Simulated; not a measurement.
# Mg5Se (P1): convergence with k mesh

Aim: find how far k mesh must go before the results for Mg5Se settle, at PBE. This setting moves, with any that are tied to it; all else stays.

Program: an electronic-structure code. These are calculated values, not measurements. Logs are shortened: lines on timing, memory, paths and dates and some standing lists are left out, and cuts for length are marked.

## (1) The cell of the first run

The typed cell holds 6 atoms: a = 5.687 Å, b = 5.687 Å, c = 7.921 Å, α = 106.72°, β = 106.72°, γ = 35.22°.

The cell comes from a database or a generator and needn't be the stable form of this composition.

The cell isn't the ideal one: atoms moved at random, drawn with an rms of 0.05 Å.

## (2) With k mesh 3 × 3 × 1

Input file input.yaml:

```yaml
crystal:
  lattice:
    - [5.420468, -1.720512, 0.0]
    - [5.420468, 1.720512, 0.0]
    - [-2.390487, 0.0, 7.551429]
  atoms:
    - { symbol: Se, position: [0.578493, 0.577591, 0.706734] }
    - { symbol: Mg, position: [0.282747, 0.28379, 0.673184] }
    - { symbol: Mg, position: [0.958243, 0.94095, 0.44737] }
    - { symbol: Mg, position: [0.655523, 0.661539, 0.290725] }
    - { symbol: Mg, position: [0.336615, 0.340378, 0.109634] }
    - { symbol: Mg, position: [0.001783, 0.037469, 0.941631] }
hamiltonian:
  xc: pbe
  pseudopotentials: { kind: paw }
kpoints:
  mp_grid: { grid: [3, 3, 1] }
scf:
  occupations: { method: gaussian, width: 0.1 }
output:
  forces: true
  stress: true
  eigenvalues: true
```

Potentials or basis: built-in PAW.

On the command line:

```
dft run input.yaml --threads 2 --pin off --max-ram 5632MiB --backend cpu --events-out ev --progress --plain --runs-dir out
```

What it wrote:

```text
Warning: RAYON_NUM_THREADS=2 ignored (pool sized by the plan → 2); use --threads N
Engine: dft, aarch64-unknown-linux-gnu
Pseudopotentials: kind: paw
Pseudopotential: Se, paw, valence charge 16, recommended cutoff 420 eV (normal), Se.paw
Pseudopotential: Mg, paw, valence charge 10, recommended cutoff 420 eV (normal), Mg.paw
Functional definition: PBE
  parameter kappa = 0.804
  parameter beta = 0.06672455060314922
  exchange = pbe_x(kappa = kappa, mu = beta*pi^2/3)
  correlation = pbe_c(beta = beta)
Crystal: 6 atoms, lattice volume = 140.849 Å³
Basis set: ecut = 420 eV, 2765 PW (Γ), exchange–correlation on 80×80×108 points (8 copies of the dense FFT grid, shifted against one another)
Bands: 40, of which v1, the nominal top of the filled ones, is band 33 counted from 1 (32 counted from 0)
Symmetry: 1 space group operations
Space group: P1 (ITA 1), of the structure as read, at distance tolerance 5.2e-5 Å
k-points: 5 of 9 (time reversal used)
Non-local potential: Se, projectors of the file, l = 0: 2, l = 1: 2, l = 2: 3, l = 3: 1
Non-local potential: Mg, projectors of the file, l = 0: 3, l = 1: 2, l = 2: 1
PAW form: soft (Blöchl's): semilocal exchange-correlation on the pseudo side does not see the compensation charge
PAW one-centre angular grid: Se, 590 points (default); XC on 64 Gauss nodes
PAW one-centre angular grid: Mg, 110 points (default); XC on 64 Gauss nodes
Initial density: superposition of atomic densities (neutral atoms: chi_scale 0, normalization atom), corrected by the library's trained network
Initial wavefunctions: pseudopotential atomic-orbital guess
Functional: x = pbe(κ = 0.804, μ = 0.2195149727645171), c = pbe(β = 0.06672455060314922)
SCF iter   1: F=—  HF=-15088.983824 eV  |F-HF|=—  |Δ(HF+E_count)|=         —  Δρ=5.07e-3  dr2=1.59e-1  ethr=1.77e-3  ⟨swp⟩=9.0  Hψ=868  notcnv=0
preconditioner: auto → Resta (q_TF=auto, 2.404 Å⁻¹)  ε∞=5.3  [insulator: Δε(μ)=0.184 eV  Ē_g=5.619 eV  σ=0.100 eV  W_gap=0.80  n_scr=28 (ndim 8)  ℏωp=11.7 eV  f_vac=0.000  D(μ)=3.07/eV (n_scr^D=16)  ε∞_Penn≈5.3]
SCF iter   2: F=—  HF=-15088.952245 eV  |F-HF|=—  |Δ(HF+E_count)|=   3.16e-2  Δρ=2.96e-3  dr2=5.06e-2  ethr=2.41e-4  ⟨swp⟩=1.0  Hψ=240  notcnv=0  defer=1
SCF iter   3: F=—  HF=-15088.938319 eV  |F-HF|=—  |Δ(HF+E_count)|=   1.39e-2  Δρ=4.80e-4  dr2=6.86e-4  ethr=7.66e-5  ⟨swp⟩=2.0  Hψ=241  notcnv=0  defer=1
SCF iter   4: F=—  HF=-15088.938245 eV  |F-HF|=—  |Δ(HF+E_count)|=   7.44e-5  Δρ=1.96e-4  dr2=1.00e-4  ethr=1.04e-6  ⟨swp⟩=2.0  Hψ=230  notcnv=0
automatic band count: iteration 4 solves 39 bands in place of 40: the levels show a gap, and the empty bands left out lie too high to hold charge; the band table lists the bands solved (type scf.n_extra_bands for more)
SCF iter   5: F=—  HF=-15088.938240 eV  |F-HF|=—  |Δ(HF+E_count)|=   4.60e-6  Δρ=4.98e-5  dr2=8.89e-6  ethr=1.52e-7  ⟨swp⟩=2.2  Hψ=334  notcnv=0
SCF iter   6: F=—  HF=-15088.938268 eV  |F-HF|=—  |Δ(HF+E_count)|=   2.77e-5  Δρ=1.87e-5  dr2=1.17e-6  ethr=1.35e-8  ⟨swp⟩=2.0  Hψ=335  notcnv=0  defer=1
SCF iter   7: F=-15088.938268 eV  HF=-15088.938268 eV  |F-HF|=2.70e-8  |Δ(HF+E_count)|=   3.48e-7  Δρ=5.39e-6  dr2=6.81e-8  ethr=1.52e-10  ⟨swp⟩=5.4  Hψ=925  notcnv=0
SCF 1 converged in 7 iterations: F = -15088.938268 eV  dr2 = 6.81e-8
SCF converged after 7 iterations
Free energy (F): -15088.938268 eV
Harris-Foulkes:  -15088.938268 eV  (|F-HF|=2.70e-8)
Internal energy: -15088.918831 eV  (E = F + TS)
E sigma→0 (E₀):  -15088.928549 eV
Entropy (-TS):   -0.019437 eV (-3.240 meV/atom)
Fermi energy:    6.068425 eV
--- Per-component energies (eV) ---
  E_band       = -2190.515538
  E_kinetic    = 494.595313
  E_local      = -10954.189132  (includes V_loc(G=0)·N_el)
  E_nonlocal   = -117.453820
  E_hartree    = 4296.646009
  E_xc         = -246.870112
  E_vxc        = -282.258994  (∫ρ·V_xc dr)
  E_paw        = -3374.833308  (= ΣΔE_a)
  E_vpaw       = 75.503171  (= ΣTr[D̂ρ^β])
  E_aug_tail   = -0.000606  (compensation charges beyond the density's cutoff)
  E_ewald      = -5186.813175
  E_smearing   = -0.019437  (= −TS)
  E_closure    = -0.000000  (closes the sum)
  Σ components = -15088.938268   (vs F -15088.938268, Δ=0.00e0)
--- Forces (eV/Å), atoms counted from 1 ---
  atom   1  Se     0.23322454     0.02748645    -0.04590638
  atom   2  Mg    -0.04197019     0.00325503     0.06966905
  atom   3  Mg    -0.29644634     0.06423268     0.17135162
  atom   4  Mg     0.42054530     0.00627976     0.17463378
  atom   5  Mg    -0.27004859     0.00669555    -0.22067243
  atom   6  Mg    -0.04524298    -0.10795287    -0.14921138
  max |Σ_I F_I| component: 1.36e-4 eV/Å
--- Stress (GPa, compression-positive) ---
        1.174851       0.110663       1.271870
        0.110663       1.848678      -0.221234
        1.271870      -0.221234      -2.196471
  P = ⅓ Tr σ = 0.2757 GPa (2.757 kbar)
--- Band table (eV; the first three rows and the last of 5) ---
  k-point 0: bands = ["-70.3352", "-70.1124", "-70.0729", "-69.9726", "-69.6440", "-41.7460", "-41.7450", "-41.6876", "-41.6766", "-41.6581", "-37.0963", "-37.0920", "-37.0755", "-36.8874", "-36.8572", "-36.8527", "-36.8455", "-36.8170", "-36.8150", "-36.7347", "-36.7307", "-36.7124", "-36.4146", "-36.3971", "-36.3840", "-7.6781", "0.4017", "0.6982", "1.7184", "3.5630", "4.4495", "4.9679", "5.3411", "6.1993", "8.1651", "8.8917", "9.5829", "9.8680", "10.4781"]
  k-point 1: bands = ["-70.3350", "-70.1122", "-70.0727", "-69.9724", "-69.6438", "-41.7460", "-41.7450", "-41.6881", "-41.6771", "-41.6563", "-37.0986", "-37.0943", "-37.0750", "-36.8870", "-36.8578", "-36.8565", "-36.8452", "-36.8219", "-36.8146", "-36.7361", "-36.7344", "-36.7118", "-36.4142", "-36.4020", "-36.3836", "-7.0710", "0.9785", "1.7319", "1.9963", "2.5825", "4.8417", "5.3568", "5.9476", "6.5047", "7.3163", "7.8635", "8.3338", "8.9766", "9.1198"]
  k-point 2: bands = ["-70.3350", "-70.1122", "-70.0727", "-69.9724", "-69.6438", "-41.7460", "-41.7450", "-41.6881", "-41.6771", "-41.6563", "-37.0986", "-37.0943", "-37.0750", "-36.8870", "-36.8578", "-36.8565", "-36.8452", "-36.8219", "-36.8145", "-36.7361", "-36.7344", "-36.7118", "-36.4142", "-36.4020", "-36.3836", "-7.0711", "0.9805", "1.7371", "1.9908", "2.5805", "4.8456", "5.3425", "5.9574", "6.4990", "7.3106", "7.8824", "8.3405", "8.9734", "9.1055"]
  k-point 4: bands = ["-70.3350", "-70.1122", "-70.0727", "-69.9724", "-69.6438", "-41.7460", "-41.7450", "-41.6881", "-41.6771", "-41.6563", "-37.0986", "-37.0943", "-37.0750", "-36.8870", "-36.8578", "-36.8566", "-36.8452", "-36.8219", "-36.8144", "-36.7361", "-36.7346", "-36.7117", "-36.4142", "-36.4020", "-36.3836", "-7.0511", "1.1752", "1.3155", "1.8732", "3.0354", "3.8944", "5.5194", "5.9641", "6.1399", "7.3268", "8.4375", "8.8953", "9.3990", "10.1557"]
```

Wall time 1.5 s (2 threads of Arm Neoverse V1, shared host); peak memory 0.36 GiB.

Results:

```yaml
Free_energy: -15088.9383 eV
Pressure: 0.3 GPa
Largest_force: 0.455 eV/Å
```

## (3) With k mesh 3 × 3 × 2

input.yaml, as its differences from that of step 2:

```diff
@@ -16,3 +16,3 @@
 kpoints:
-  mp_grid: { grid: [3, 3, 1] }
+  mp_grid: { grid: [3, 3, 2] }
 scf:
```

Potentials or basis: built-in PAW.

On the command line:

```
dft run input.yaml --threads 2 --pin off --max-ram 5632MiB --backend cpu --events-out ev --progress --plain --runs-dir out
```

Run time: 2.5 s. Hardware: 2 threads of Arm Neoverse V1, shared host; peak memory 0.37 GiB.

What came out:

| Item | Value |
| --- | --- |
| Free energy | -15088.8370 eV |
| Pressure | 0.4 GPa |
| Largest force | 0.265 eV/Å |
| Band gap on the k mesh | none (metal or under the smearing width) |

## (4) With k mesh 4 × 4 × 2

input.yaml, as its differences from that of step 3:

```diff
@@ -16,3 +16,3 @@
 kpoints:
-  mp_grid: { grid: [3, 3, 2] }
+  mp_grid: { grid: [4, 4, 2] }
 scf:
```

On the command line:

```
dft run input.yaml --threads 2 --pin off --max-ram 5632MiB --backend cpu --events-out ev --progress --plain --runs-dir out
```

Wall time 3.8 s (2 threads of Arm Neoverse V1, shared host); peak memory 0.39 GiB.

What came out:

| Item | Value |
| --- | --- |
| Free energy | -15089.3513 eV |
| Pressure | -0.1 GPa |
| Largest force | 0.430 eV/Å |
| Band gap on the k mesh | none (metal or under the smearing width) |

## (5) With k mesh 5 × 5 × 2

input.yaml, as its differences from that of step 4:

```diff
@@ -16,3 +16,3 @@
 kpoints:
-  mp_grid: { grid: [4, 4, 2] }
+  mp_grid: { grid: [5, 5, 2] }
 scf:
```

On the command line:

```
dft run input.yaml --threads 2 --pin off --max-ram 5632MiB --backend cpu --events-out ev --progress --plain --runs-dir out
```

It took 6.2 s on 2 threads of Arm Neoverse V1, shared host; peak memory 0.41 GiB.

What came out:

- Free energy: -15089.3047 eV
- Pressure: 0.0 GPa
- Largest force: 0.251 eV/Å

## (6) With k mesh 6 × 6 × 3

input.yaml, as its differences from that of step 5:

```diff
@@ -16,3 +16,3 @@
 kpoints:
-  mp_grid: { grid: [5, 5, 2] }
+  mp_grid: { grid: [6, 6, 3] }
 scf:
```

Potentials or basis: built-in PAW.

On the command line:

```
dft run input.yaml --threads 2 --pin off --max-ram 5632MiB --backend cpu --events-out ev --progress --plain --runs-dir out
```

Wall time 12 s (2 threads of Arm Neoverse V1, shared host); peak memory 0.5 GiB.

The run converged. Its results:

| Property | Result |
| --- | --- |
| Free energy | -15089.2764 eV |
| Pressure | -0.1 GPa |
| Largest force | 0.359 eV/Å |
| Band gap on the k mesh | none (metal or under the smearing width) |

## (7) With k mesh 7 × 7 × 3

input.yaml, as its differences from that of step 6:

```diff
@@ -16,3 +16,3 @@
 kpoints:
-  mp_grid: { grid: [6, 6, 3] }
+  mp_grid: { grid: [7, 7, 3] }
 scf:
```

On the command line:

```
dft run input.yaml --threads 2 --pin off --max-ram 5632MiB --backend cpu --events-out ev --progress --plain --runs-dir out
```

Run time: 16 s. Hardware: 2 threads of Arm Neoverse V1, shared host; peak memory 0.56 GiB.

It converged, with:

```
Free energy            : -15089.3332 eV
Pressure               : -0.2 GPa
Largest force          : 0.362 eV/Å
Band gap on the k mesh : none (metal or under the smearing width)
```

## (8) With k mesh 9 × 9 × 4

input.yaml, as its differences from that of step 7:

```diff
@@ -16,3 +16,3 @@
 kpoints:
-  mp_grid: { grid: [7, 7, 3] }
+  mp_grid: { grid: [9, 9, 4] }
 scf:
```

On the command line:

```
dft run input.yaml --threads 2 --pin off --max-ram 5632MiB --backend cpu --events-out ev --progress --plain --runs-dir out
```

Wall time 35 s (2 threads of Arm Neoverse V1, shared host); peak memory 0.83 GiB.

It converged, with:

```
Free energy            : -15089.2922 eV
Pressure               : -0.1 GPa
Largest force          : 0.326 eV/Å
Band gap on the k mesh : none (metal or under the smearing width)
```

## (9) With k mesh 11 × 11 × 5

input.yaml, as its differences from that of step 8:

```diff
@@ -16,3 +16,3 @@
 kpoints:
-  mp_grid: { grid: [9, 9, 4] }
+  mp_grid: { grid: [11, 11, 5] }
 scf:
```

Potentials or basis: built-in PAW.

On the command line:

```
dft run input.yaml --threads 2 --pin off --max-ram 5632MiB --backend cpu --events-out ev --progress --plain --runs-dir out
```

Run time: 66 s. Hardware: 2 threads of Arm Neoverse V1, shared host; peak memory 1.3 GiB.

It converged, with:

```yaml
Free_energy: -15089.3039 eV
Pressure: -0.1 GPa
Largest_force: 0.321 eV/Å
Band_gap_on_the_k_mesh: none (metal or under the smearing width)
```

## (10) With k mesh 13 × 13 × 6

input.yaml, as its differences from that of step 9:

```diff
@@ -16,3 +16,3 @@
 kpoints:
-  mp_grid: { grid: [11, 11, 5] }
+  mp_grid: { grid: [13, 13, 6] }
 scf:
```

On the command line:

```
dft run input.yaml --threads 2 --pin off --max-ram 5632MiB --backend cpu --events-out ev --progress --plain --runs-dir out
```

Wall time 1.8 min (2 threads of Arm Neoverse V1, shared host); peak memory 1.9 GiB.

Results (log left out):

- Free energy: -15089.3037 eV
- Pressure: -0.1 GPa
- Largest force: 0.335 eV/Å
- Band gap on the k mesh: none (metal or under the smearing width)

## (11) Result

| k mesh | energy less the tightest run, at zero smearing (meV/atom) | pressure (GPa) | largest force (eV/Å) | SCF cycles | CPU time (s) | peak memory (GiB) |
| --- | --- | --- | --- | --- | --- | --- |
| 3 × 3 × 1 | 61.62 | 0.28 | 0.455 | 7 | 2.8 | 0.36 |
| 3 × 3 × 2 | 78.92 | 0.40 | 0.265 | 8 | 4.8 | 0.37 |
| 4 × 4 × 2 | -7.67 | -0.10 | 0.430 | 7 | 7.3 | 0.39 |
| 5 × 5 × 2 | -0.05 | -0.04 | 0.251 | 8 | 12 | 0.41 |
| 6 × 6 × 3 | 4.67 | -0.13 | 0.359 | 8 | 24 | 0.5 |
| 7 × 7 × 3 | -5.16 | -0.17 | 0.362 | 8 | 32 | 0.56 |
| 9 × 9 × 4 | 1.99 | -0.14 | 0.326 | 8 | 69 | 0.83 |
| 11 × 11 × 5 | 0.00 | -0.14 | 0.321 | 8 | 130 | 1.3 |
| 13 × 13 × 6 | 0.00 | -0.14 | 0.335 | 8 | 210 | 1.9 |

Against the tightest run, the energy stays within 1 meV/atom from 11 × 11 × 5 on; the pressure stays within 0.1 GPa from 4 × 4 × 2 on. Not settled before the last step: the largest force (to 0.005 eV/Å). Meshes of other sizes hit other points, so gaps and Fermi surfaces needn't settle smoothly. The tightest run that finished is the yardstick and may itself not be fully converged.
